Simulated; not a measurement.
CmAs (Fm-3m), DFT, LDA, PAW with the program's default frozen-core files, scalar-relativistic.

Command: `dft run input.yaml --threads 2 --pin off --max-ram 4096MiB --backend cpu --events-out ev --progress --plain --runs-dir out`

```yaml
crystal:
  lattice:
    - [0.0, 2.9505, 2.9505]
    - [2.9505, 0.0, 2.9505]
    - [2.9505, 2.9505, 0.0]
  atoms:
    - { symbol: Cm, position: [0.5, 0.5, 0.5], spin: 6.7, spin_axis: [0.0, 0.0, 1.0] }
    - { symbol: As, position: [0.0, 0.0, 0.0] }
magnetization:
  noncollinear: true
  spin_spiral: { q: [0.0625, 0.0625, 0.0625] }
kpoints:
  mp_grid: { grid: [9, 9, 9] }
scf:
  occupations: { method: fermi_dirac, width: 0.03 }
  max_iter: 75
hamiltonian:
  xc: lda
  pseudopotentials: { kind: paw }
output:
  eigenvalues: false
```

Output:

```
Error: inconsistent input (magnetization.spin_spiral, crystal.atoms[].spin_axis): no atom starts with a moment across z, which is what a spiral turns (a moment without a spin_axis starts along z); type a spin_axis across z, or at a slant to it for a cone
```

Question: What is wrong with this input?

Answer: Moments along the rotation axis don't turn, so there is no spiral.

Time and hardware: the run behind this (2 atoms in its input) lasted 0.05 s of wall time on 2 threads of Intel Xeon Platinum 8175M (Skylake/Cascade Lake), with a peak memory of 0.078 GiB. The host was shared, and the program was a development build.
